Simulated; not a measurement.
**Na$_{3}$Bi: the relaxed cell by functional**

The starting cell is an entry of the Crystallography Open Database (1937):

```
CELL_PARAMETERS angstrom
5.44800 0.00000 0.00000
-2.72400 4.71811 0.00000
0.00000 0.00000 9.65500
ATOMIC_POSITIONS crystal
Na 0.00000 0.00000 0.25000
Na 0.00000 0.00000 0.75000
Na 0.33333 0.66667 0.58300
Na 0.66667 0.33333 0.08300
Na 0.33333 0.66667 0.91700
Na 0.66667 0.33333 0.41700
Bi 0.33333 0.66667 0.25000
Bi 0.66667 0.33333 0.75000
```

Atoms and cell were relaxed at zero pressure with plane-wave PAW DFT (one set of PAW datasets, made under PBE, for all functionals; 420 eV; 7×7×4 Γ-centred mesh, fermi-dirac occupations of width 0.100 eV; no spin polarisation, no spin-orbit coupling, no dispersion correction), keeping the symmetry (P6_3/mmc, No. 194).

Q: What cells and energies do LDA, PBEsol, PBE give?

A: The relaxed conventional cells:

| functional | a (Å) | c (Å) | volume (Å³/atom) | formation energy (eV/atom) |
| --- | --- | --- | --- | --- |
| LDA | 5.307 | 9.436 | 28.77 | -0.419 |
| PBEsol | 5.414 | 9.637 | 30.58 | -0.387 |
| PBE | 5.478 | 9.748 | 31.66 | -0.391 |
| the entry | 5.448 | 9.655 | 31.02 | – |

LDA gives the smallest volume and PBE the largest, 10.0 % more, the usual order, since LDA overbinds and PBE's gradient terms loosen the lattice. Against the entry's volume: LDA -7.3 %, PBEsol -1.4 %, PBE +2.1 %. No verdict is drawn from this: the entry is old or was flagged in a check, so the entry may be off as well as the functionals. The formation energies span 0.03 eV an atom, lowest under LDA.

Caveats: each relaxation keeps the start's symmetry, so a distorted cell may lie lower; computed cells are at 0 K with fixed nuclei, while the entry holds thermal expansion, often some tenths of a per cent in volume and more in soft crystals; no spin-orbit coupling, which moves formation energies of heavy elements; an old entry, and the compound itself may be in doubt; formation energies are at zero smearing against the elements' usual phases under the same functional, gases as free molecules, uncorrected.

Time and hardware: 4 timed runs behind this (inputs of 8 atoms) took 24 to 43 s of wall time each, on 2 threads of Intel Xeon Platinum 8488C (Sapphire Rapids). Launch command: `dft run input.yaml --threads 2 --pin off --max-ram 5632MiB --backend cpu --events-out ev --progress --plain --runs-dir out`. The hosts were shared, so the times are rough. The program was a development build.
